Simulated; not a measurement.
## What a change of settings does: CaGaSiH

First run: DFT, PBE, PAW with the program's default frozen-core files, scalar-relativistic.

Command: `dft run input.yaml --threads 1 --pin off --max-ram 3072MiB --backend cpu --events-out ev --progress --plain --runs-dir out` It took 4.1 s on 1 thread of Intel(R) Xeon(R) Platinum 8488C (Sapphire Rapids), on a shared host, peak memory 0.46 GiB.

```yaml
crystal:
  lattice:
    - [4.0911, 0.0, 0.0]
    - [-2.04555, 3.5429965294, 0.0]
    - [0.0, 0.0, 4.7628]
  atoms:
    - { symbol: Ca, position: [0.3333333333, 0.6666666667, 0.0] }
    - { symbol: Ga, position: [0.0, 0.0, 0.61203] }
    - { symbol: Si, position: [0.6666666667, 0.3333333333, 0.4337] }
    - { symbol: H, position: [0.0, 0.0, 0.86977] }
kpoints:
  mp_grid: { grid: [6, 6, 4] }
scf:
  occupations: { method: fermi_dirac, width: 0.03 }
hamiltonian:
  xc: pbe
  pseudopotentials: { kind: paw }
output:
  forces: true
  stress: true
  eigenvalues: true
  efg: { contact_densities: true }
  populations: true
```

The cell is entry 4124017 of the Crystallography Open Database, unrelaxed.

This run: one bond, the shortest of the undistorted cell, set to 1.228 Å.

It converges in 7 SCF iterations at a pressure of 8.91 GPa, largest force 11.353 eV/Å, cutoff 420 eV.

The input is then changed:

```diff
   occupations: { method: fermi_dirac, width: 0.03 }
+  algorithm: direct_min
 hamiltonian:
   populations: true
+  write_density: true
+  write_potential: true
+  elf: true
+  volumetric_format: npy
```

Problem. Predict the outcome of the changed run.

Solution. It converges in 6 SCF iterations at a pressure of 8.91 GPa, largest force 11.353 eV/Å, cutoff 420 eV, free energy 0.0 meV/atom against the first run's. Results part of its log:
```
SCF 1 converged in 6 iterations: F = -6251.196402 eV  dr2 = 1.86e-9
  Residual-converged pass: ⟨swp⟩=6.5  Hψ=1919  notcnv=0  max |occ|·‖R‖ = 9.2e-9 eV (tolerance 1.0e-8 eV)  dr2=1.84e-9  dr2_onsite=9.37e-11  max |Δocc| = 2.1e-12
  greatest PAW one-centre occupation: 0.995 electrons in one spin orbital (limit 2), on the Ca atom at site 0 (counted from 0), in its partial waves of l = 0
SCF converged after 6 iterations
Stability not checked: this state was not tested for a lower state beside it, because a direct minimisation reached the state, and no test of it is asked (direct_minimisation; see scf.lower_state_search)
Free energy (F): -6251.196402 eV
Harris-Foulkes:  -6251.196402 eV  (|F-HF|=1.51e-9)
Internal energy: -6251.196388 eV  (E = F + TS)
E sigma→0 (E₀):  -6251.196395 eV
Entropy (-TS):   -0.000014 eV (-0.003 meV/atom)
Fermi energy:    8.289442 eV
--- Per-component energies (eV) ---
  E_band       = -194.642624
  E_kinetic    = 451.511692
  E_local      = -2976.698710  (includes V_loc(G=0)·N_el)
  E_nonlocal   = 513.315300
  E_hartree    = 1290.097677
  E_xc         = -273.252261
  E_vxc        = -291.106790  (∫ρ·V_xc dr)
  E_paw        = -3356.464834  (= ΣΔE_a)
  E_vpaw       = -471.858227  (= ΣTr[D̂ρ^β])
  E_aug_tail   = -0.001722  (compensation charges beyond the density's cutoff)
  E_ewald      = -1899.703530
  E_smearing   = -0.000014  (= −TS)
[... lines left out ...]
        0.000000      -0.334102      -0.000000
       -0.000000       0.000000      27.411527
  P = ⅓ Tr σ = 8.9144 GPa (89.144 kbar)
--- PAW observables at the nuclei: V_zz in 10²¹ V/m², potentials from the cell's mean, atoms counted from 1 ---
  atom   1  Ca V_zz =    +0.527927   η = 0.0000   by run symmetry: allowed
            electrostatic potential = -2213.728382 V   contact ρ = 41253.153183 e/Å³
  atom   2  Ga V_zz =   -12.090561   η = 0.0000   by run symmetry: allowed
            electrostatic potential = -4130.219251 V   contact ρ = 187421.904078 e/Å³
  atom   3  Si V_zz =    -1.923278   η = 0.0000   by run symmetry: allowed
            electrostatic potential = -1360.081574 V   contact ρ = 12812.177836 e/Å³
  atom   4  H  V_zz =    +4.190032   η = 0.0000   by run symmetry: allowed
            electrostatic potential = -41.342020 V   contact ρ = 3.627703 e/Å³
--- Band table (eV; the first three rows and the last of 24) ---
  k-point 0: bands = ["-33.5344", "-14.5860", "-14.5185", "-14.5185", "-7.9345", "-7.2802", "-7.2802", "-7.1606", "-7.1606", "-2.8115", "2.1130", "6.1268", "7.3546", "7.3546", "9.4204", "10.9147", "10.9147", "11.2752"]
  k-point 1: bands = ["-33.5343", "-14.5943", "-14.5181", "-14.5181", "-7.9278", "-7.2805", "-7.2805", "-7.1610", "-7.1610", "-2.5758", "1.3288", "6.8602", "7.6300", "7.6300", "9.6804", "9.8332", "9.8332", "10.9575"]
  k-point 2: bands = ["-33.5341", "-14.6025", "-14.5177", "-14.5177", "-7.9211", "-7.2809", "-7.2809", "-7.1614", "-7.1614", "-2.2708", "0.6112", "7.5426", "8.0830", "8.0830", "9.1598", "9.1598", "9.8176", "10.3805"]
  k-point 23: bands = ["-33.5276", "-14.5861", "-14.5810", "-14.5723", "-7.9079", "-7.2918", "-7.2864", "-7.1595", "-7.1422", "-0.5342", "0.8555", "3.6078", "4.6049", "5.8626", "9.2800", "11.2652", "11.4827", "11.7318"]
--- Löwdin populations: 4 sites ---
  site symbol       q [e]
     0     Ca      8.2550
     1     Ga     13.5740
     2     Si      4.6723
     3      H      1.1853
  spilling = 0.011194 (of n_electrons = 28.000000)
```
